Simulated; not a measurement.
**Polymorphs of NaHF2**

Computed with an electronic-structure code, DFT PBEsol, scalar-relativistic, plane waves, PAW. All cells share a 420 eV cutoff and Γ-centred k meshes spaced at most 0.3 Å⁻¹ (0.19 for metals, 2π included).

All energies are static (0 K, no zero-point motion). Only the structures computed here compete, so a lower one can exist. No run is spin-polarised.

```csv
#,started from,space group,atoms,V (Å³/atom),ΔE (meV/atom),gap on mesh (eV)
1,database cell,R-3m (No. 166),4,12.0,0,6.90
2,database cell,C2 (No. 5),4,11.2,65,6.56
3,"sites of a reported BaCoS2 cell, changed",P4/nmm (No. 129),8,10.7,235,4.61
4,sites of a reported KAlO2 cell,Fd-3m (No. 227),8,9.6,638,4.23
```

The lowest structure: Space group R-3m (No. 166), trigonal, a = 3.478 Å, c = 13.730 Å. Around Na lie 6 F at 2.31 Å; H is coordinated by 2 F at 1.14 Å; F has 1 H at 1.14 Å. Its energy against the elements is -2.285 eV/atom. Energies over the elements count from the lowest elemental structures computed at the same level (F₂, H₂ as molecules), with no empirical corrections.

Space group R-3m:H (No. 166). a = 3.478 Å, b = 3.478 Å, c = 13.730 Å, α = 90.00°, β = 90.00°, γ = 120.00°
```
atom  site  symmetry       x       y       z
  Na    3a       -3m  0.0000  0.0000  0.0000
   H    3b       -3m  0.6667  0.3333  0.8333
   F    6c        3m  0.6667  0.3333  0.7502
```

The second: Space group C2 (No. 5), monoclinic, a = 4.986 Å, b = 5.754 Å, c = 3.178 Å, β = 100.2°. Na has 6 F at 2.29–2.48 Å and 2 H at 2.61 Å (next H at 2.83 Å); around H lie 2 F at 1.14 Å; around F lie 1 H at 1.14 Å.

(1) Which structure would take over first under pressure, if all were incompressible?

## Answers

(1) Number 2, C2 (No. 5), has the least ΔE/ΔV: 65 meV/atom over 11.98 − 11.22 Å³/atom, about 14 GPa. This crude estimate ignores compression.

Run times: 10 of the runs behind this took 1.4 to 72 s of wall time each (median 9.6 s), on 1 to 4 threads of Arm Neoverse V2 or Intel Xeon Platinum 8559C (Emerald Rapids), where recorded. For example: PBEsol relaxation (2 runs, 2 atoms), 6.5 to 38 s each on one thread; PBEsol cell relaxation (5 runs, 2 to 8 atoms), 4.5 to 72 s each on one thread. Each time covers all that its run computed. Some hosts were shared with other jobs. The program was a development build.
